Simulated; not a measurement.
SbS, one cell by several methods

```
Sb S
1.0
     3.86944    0.00000    0.00000
     0.05082    5.00763    0.00000
     0.37268    1.09611   10.29758
Sb S
2 2
Direct
  0.26907 0.80763 0.42131
  0.73093 0.19237 0.57869
  0.76149 0.42451 0.36166
  0.23851 0.57549 0.63834
```

Atom numbers follow the list: Sb1, Sb2, S3, S4.

The cell is the one relaxed in the Materials Project (mp-1065860), not relaxed further here; entries there can be hypothetical.

Spin–orbit coupling is left out, though it moves levels of the heavy atoms by tenths of an eV or more.

Levels of theory: DFT, r2SCAN, PAW with the program's default frozen-core files, scalar-relativistic; DFT, r2SCAN, all-electron PAW with datasets made for the crystal, scalar-relativistic; DFT, r2SCAN, all-electron LAPW, scalar-relativistic.

For PAW: a Γ-centred 10×8×4 k mesh, Fermi–Dirac smearing of 0.05 eV, cutoff 500 eV, no spin polarisation; the PAW files were made with PBE, and the program remakes their frozen cores for this functional. The crystal-made all-electron datasets (AE datasets) take a cutoff of 260 eV at this cell. LAPW targets a basis error of 1 meV/atom. The runs share mesh, smearing and spin set-up. Plane-wave (PAW) pressures include the program's estimate of the Pulay term.

Stress and pressure are positive in compression.

Levels count from the Fermi level.

```
                      quantity     PAW  AE datasets    LAPW
                pressure (GPa)   -0.64        -0.63   -0.63
               stress xx (GPa)   -0.19        -0.19   -0.19
               stress yy (GPa)   -0.53        -0.53   -0.52
               stress zz (GPa)   -1.19        -1.18   -1.19
               stress yz (GPa)   -0.13        -0.13   -0.13
               stress xy (GPa)    0.25         0.26    0.26
        force on Sb1, z (eV/Å)   0.240        0.239   0.239
         force on S3, z (eV/Å)   0.382        0.382   0.382
highest filled level at Γ (eV)  -1.975       -1.976  -1.976
  lowest empty level at Γ (eV)   1.057        1.056   1.056
highest filled level at X (eV)  -0.034       -0.034  -0.034
  lowest empty level at X (eV)   1.372        1.372   1.372
highest filled level at Z (eV)  -1.975       -1.977  -1.976
  lowest empty level at Z (eV)   1.068        1.067   1.067
```

Time and hardware: 3 timed runs behind this (inputs of 4 atoms) took 58 s to 2 min of wall time each, on one thread (processor not recorded). The program was a development build.
